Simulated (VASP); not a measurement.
# MgTe (Fm-3m) in VASP: dielectric tensor with PBE

Aim: the dielectric tensor of MgTe with PBE.

Everything below comes from runs of VASP 6.6.1. Logs are shortened: lines on timing, memory, paths and dates and some standing lists are left out, and cuts for length are marked.

## (1) The crystal as given

The structure is cubic, space group Fm-3m (No. 225). The conventional cell has a = 5.945 Å, b = 5.945 Å, c = 5.945 Å, α = 90.00°, β = 90.00°, γ = 90.00°. Te (site symmetry m-3m) has 6 Mg at 2.97 Å as nearest neighbours. Mg (site symmetry m-3m) is surrounded by 6 Te at 2.97 Å.

The cell comes from a database or a generator and needn't be the stable form of this composition.

## (2) Dielectric tensor, PBE

INCAR

```
SYSTEM = MgTe
PREC     = Accurate       ! precision mode
ENCUT    = 520            ! plane-wave cutoff, eV
EDIFF    = 1E-8           ! SCF threshold, eV
ISMEAR   = 0              ! smearing method
SIGMA    = 0.01           ! smearing width, eV
LREAL    = .FALSE.        ! projectors in reciprocal space
LASPH    = .TRUE.         ! aspherical terms in the spheres
NELM     = 100            ! most SCF steps
ALGO     = Fast           ! electronic algorithm
ISIF     = 2              ! what is computed and relaxed
LWAVE    = .FALSE.        ! write WAVECAR
LCHARG   = .FALSE.        ! write CHGCAR
GGA      = PE             ! functional
LEPSILON = .TRUE.         ! dielectric tensor by DFPT
```

KPOINTS

```
Automatic mesh
0
G
  8 8 8
  0 0 0
```

POSCAR

```
MgTe
1.0
    0.0000000000      2.9723952200      2.9723952200
    2.9723952200      0.0000000000      2.9723952200
    2.9723952200      2.9723952200      0.0000000000
Te Mg
1 1
Direct
    0.5000000000      0.5000000000      0.5000000000
    0.0000000000      0.0000000000      0.0000000000
```

Potentials or basis: VASP PAW PBE potentials, release 64 (Te, Mg).

Launch:

```console
$ cat potpaw_PBE.64/Te/POTCAR potpaw_PBE.64/Mg/POTCAR > POTCAR
$ mpirun -np 1 vasp_std > vasp.out
```

OUTCAR:

```text
SYSTEM = MgTe
   PREC = Accurate
   ENCUT = 520
   EDIFF = 1E-8
   ISMEAR = 0
   LREAL = .FALSE.
   LASPH = .TRUE.
   NELM = 100
   ISIF = 2
   GGA = PE
   LEPSILON = .TRUE.

 ion  position               nearest neighbor table
   1  0.500  0.500  0.500-   2 2.97   2 2.97   2 2.97   2 2.97   2 2.97   2 2.97
   2  0.000  0.000  0.000-   1 2.97   1 2.97   1 2.97   1 2.97   1 2.97   1 2.97

  LATTYP: Found a face centered cubic cell.
 ALAT       =     5.9447904400

  Lattice vectors:

 A1 = (   0.0000000000,   2.9723952200,   2.9723952200)
 A2 = (   2.9723952200,   0.0000000000,   2.9723952200)
 A3 = (   2.9723952200,   2.9723952200,   0.0000000000)

Analysis of symmetry for initial positions (statically):
=====================================================================
 Subroutine PRICEL returns:
 Original cell was already a primitive cell.

 Routine SETGRP: Setting up the symmetry group for a
 face centered cubic supercell.

 Subroutine GETGRP returns: Found 48 space group operations
 (whereof 48 operations were pure point group operations)
 out of a pool of 48 trial point group operations.

The static configuration has the point symmetry O_h .

Analysis of symmetry for dynamics (positions and initial velocities):
=====================================================================
 Subroutine PRICEL returns:
 Original cell was already a primitive cell.

 Routine SETGRP: Setting up the symmetry group for a
 face centered cubic supercell.

 Subroutine GETGRP returns: Found 48 space group operations
 (whereof 48 operations were pure point group operations)
 out of a pool of 48 trial point group operations.

The dynamic configuration has the point symmetry O_h .

 Subroutine INISYM returns: Found 48 space group operations
 (whereof 48 operations are pure point group operations),
 and found     1 'primitive' translations

----------------------------------------------------------------------------------------

                                     Primitive cell

  volume of cell :      52.5230

  direct lattice vectors                    reciprocal lattice vectors
     0.000000000  2.972395220  2.972395220    -0.168214508  0.168214508  0.168214508
     2.972395220  0.000000000  2.972395220     0.168214508 -0.168214508  0.168214508
     2.972395220  2.972395220  0.000000000     0.168214508  0.168214508 -0.168214508

  length of vectors
     4.203601633  4.203601633  4.203601633     0.291356075  0.291356075  0.291356075

  position of ions in fractional coordinates (direct lattice)
     0.500000000  0.500000000  0.500000000
     0.000000000  0.000000000  0.000000000

  ion indices of the primitive-cell ions
   primitive index   ion index
                 1           1
                 2           2

----------------------------------------------------------------------------------------

 KPOINTS: Automatic mesh

Automatic generation of k-mesh.
 Grid dimensions read from file:
 generate k-points for:    8    8    8

 Generating k-lattice:

  Cartesian coordinates                     Fractional coordinates (reciprocal lattice)
    -0.021026814  0.021026814  0.021026814     0.125000000  0.000000000  0.000000000
     0.021026814 -0.021026814  0.021026814     0.000000000  0.125000000  0.000000000
     0.021026814  0.021026814 -0.021026814     0.000000000  0.000000000  0.125000000

  Length of vectors
     0.036419509  0.036419509  0.036419509

  Shift w.r.t. Gamma in fractional coordinates (k-lattice)
     0.000000000  0.000000000  0.000000000
[... 75 lines left out ...]
   LORBIT       =      0    0 simple, 1 ext, 2 COOP (PROOUT), +10 PAW based schemes
   GGA     = PE    functional components
   LHFCALC =     F    Hartree Fock is set to
   AEXX    =    0.0000 exact exchange contribution
   IVDW    =     0    specifies the selected vdW correction
   LEPSILON=     T    determine dielectric tensor
   LRPA    =     F    only Hartree local field effects (RPA)
 non-spin polarized calculation
 RMM-DIIS sequential band-by-band and
 Gauss-broadening in eV      SIGMA  =   0.01
  energy-cutoff  :      520.00
  volume of cell :       52.52
 maximum number of plane-waves:      1428
   NGX = 15   NGY = 15   NGZ = 15

--------------------------------------- Ionic step        1  -------------------------------------------

 number of electron       7.9999999 magnetization

 E-fermi :   4.6110     XC(G=0):  -9.0875

 val. band max:        4.5681467986   @ k =   0.0000   0.0000   0.0000
 cond. band min:       5.0028634937   @ k =   0.5000   0.5000   0.0000
 fundamental gap:      0.4347166950
 Fermi energy:         4.6110380834

 k-point     1 :       0.0000    0.0000    0.0000
  band No.  band energies     occupation
      1      -6.8551      2.00000
      2       4.5681      2.00000
      3       4.5681      2.00000
      4       4.5681      2.00000
      5       6.7567      0.00000
      6      10.5683      0.00000
      7      10.5683      0.00000
      8      10.5683      0.00000
[... 243 lines left out ...]
 k-point    24 :      -0.3750    0.2500    0.1250
  band No.  band energies     occupation
      1      -5.5393      2.00000
      2       0.1979      2.00000
      3       2.4032      2.00000
      4       3.3211      2.00000
      5       7.8263      0.00000
      6       8.8975      0.00000
      7      10.9240      0.00000
      8      12.4212      0.00000

 [... further k-points ...]

  FORCE on cell =-STRESS in cart. coord.  units (eV):
  Direction    XX          YY          ZZ          XY          YZ          ZX
  --------------------------------------------------------------------------------------
  -------------------------------------------------------------------------------------
  Total        0.2211743      0.2211743      0.2211743     -0.0000000      0.0000000      0.0000000
  in kB        6.7467645      6.7467645      6.7467645     -0.0000000      0.0000000      0.0000000
  external PRESSURE =       6.7467645 kB  Pullay stress =       0.0000000 kB

 VOLUME and BASIS-vectors are now :
 -----------------------------------------------------------------------------
  energy-cutoff  :      520.00
  volume of cell :       52.52
      direct lattice vectors                 reciprocal lattice vectors
     0.000000000  2.972395220  2.972395220    -0.168214508  0.168214508  0.168214508
     2.972395220  0.000000000  2.972395220     0.168214508 -0.168214508  0.168214508
     2.972395220  2.972395220  0.000000000     0.168214508  0.168214508 -0.168214508

 POSITION                                       TOTAL-FORCE (eV/Angst)
 -----------------------------------------------------------------------------------
      2.97240      2.97240      2.97240        -0.000000      0.000000      0.000000
      0.00000      0.00000      0.00000         0.000000      0.000000     -0.000000
 -----------------------------------------------------------------------------------
    total drift:                               -0.000000     -0.000000      0.000000

  FREE ENERGIE OF THE ION-ELECTRON SYSTEM (eV)
  ---------------------------------------------------
  free  energy   TOTEN  =        -6.2727875637 eV

  energy  without entropy=       -6.2727875637  energy(sigma->0) =       -6.27278756

 HEAD OF MICROSCOPIC STATIC DIELECTRIC TENSOR (INDEPENDENT PARTICLE, excluding Hartree and local field effects)
 ------------------------------------------------------
           9.982266     0.000000     0.000000
           0.000000     9.982266     0.000000
          -0.000000    -0.000000     9.982266
 ------------------------------------------------------

 Free energy of the ion-electron system (eV)
  ---------------------------------------------------
  ---------------------------------------------------
  free energy    TOTEN  =        -1.31984560 eV

  energy without entropy =       -1.31984560

------------------------ aborting loop because EDIFF is reached ----------------------------------------

--------------------------------------- Ionic step        2  -------------------------------------------

------------------------ aborting loop because EDIFF is reached ----------------------------------------

--------------------------------------- Ionic step        3  -------------------------------------------

 Free energy of the ion-electron system (eV)
  ---------------------------------------------------
  ---------------------------------------------------
  free energy    TOTEN  =        -1.31984556 eV

  energy without entropy =       -1.31984556

------------------------ aborting loop because EDIFF is reached ----------------------------------------

 PIEZOELECTRIC TENSOR FIELD DIRECTION 3  (e Angst)
 -----------------------------------------------------------------------------
     0.00150  0.00000 -0.00000           (  0.00002  0.00000 -0.00000)
     0.00000  0.00150  0.00000           (  0.00000  0.00002  0.00000)
    -0.00000 -0.00000 -0.00551           ( -0.00000  0.00000  0.00003)

 PIEZOELECTRIC TENSOR FIELD DIRECTION 3  (C/m^2)
 -----------------------------------------------------------------------------
     0.00046  0.00000 -0.00000
     0.00000  0.00046  0.00000
    -0.00000 -0.00000 -0.00168

 MACROSCOPIC STATIC DIELECTRIC TENSOR (including local field effects in DFT)
 ------------------------------------------------------
           9.210359     0.000000    -0.000000
           0.000000     9.210359     0.000000
          -0.000000     0.000000     9.210359
 ------------------------------------------------------

 PIEZOELECTRIC TENSOR (including local field effects)  for field in x, y, z        (e  Angst)
          XX          YY          ZZ          XY          YZ          ZX
  --------------------------------------------------------------------------------
  x     0.00000     0.00000     0.00000     0.00000     0.00000     0.00000
  y     0.00000     0.00000     0.00000     0.00000     0.00000     0.00000
  z     0.00000     0.00000     0.00000     0.00000     0.00000     0.00000

 PIEZOELECTRIC TENSOR (including local field effects)  for field in x, y, z        (C/m^2)
          XX          YY          ZZ          XY          YZ          ZX
  --------------------------------------------------------------------------------
  x     0.00000     0.00000     0.00000     0.00000     0.00000     0.00000
  y     0.00000     0.00000     0.00000     0.00000     0.00000     0.00000
  z     0.00000     0.00000     0.00000     0.00000     0.00000     0.00000

 BORN EFFECTIVE CHARGES (including local field effects) (in |e|, cummulative output)
 ---------------------------------------------------------------------------------
 ion    1
    1    -2.75380    -0.00000     0.00000
    2    -0.00000    -2.75380     0.00000
    3    -0.00000     0.00000    -2.75380
 ion    2
    1     2.75380     0.00000    -0.00000
    2     0.00000     2.75380    -0.00000
    3     0.00000    -0.00000     2.75380
```

Run time: 1.8 min. Hardware: 1 thread of Intel Xeon Platinum 8488C (Sapphire Rapids), shared host; peak memory 0.25 GiB.

Results:

```
Band gap on the k mesh                  : 0.43 eV, indirect (least direct gap 2.19 eV)
Electronic dielectric tensor (diagonal) : 9.21
Born charges (mean of the diagonal)     : Te -2.75; Mg +2.75 e
```

Electronic dielectric tensor:
```
9.21 0.00 0.00
0.00 9.21 0.00
0.00 0.00 9.21
```

Born effective charge tensors (e):
atom 1, Te
```
-2.75  0.00  0.00
 0.00 -2.75  0.00
 0.00  0.00 -2.75
```
atom 2, Mg
```
2.75 0.00 0.00
0.00 2.75 0.00
0.00 0.00 2.75
```

Caveat: the gap is small at this level, which inflates the dielectric constant; spin-orbit coupling is left out, which moves the levels of the heavy elements.
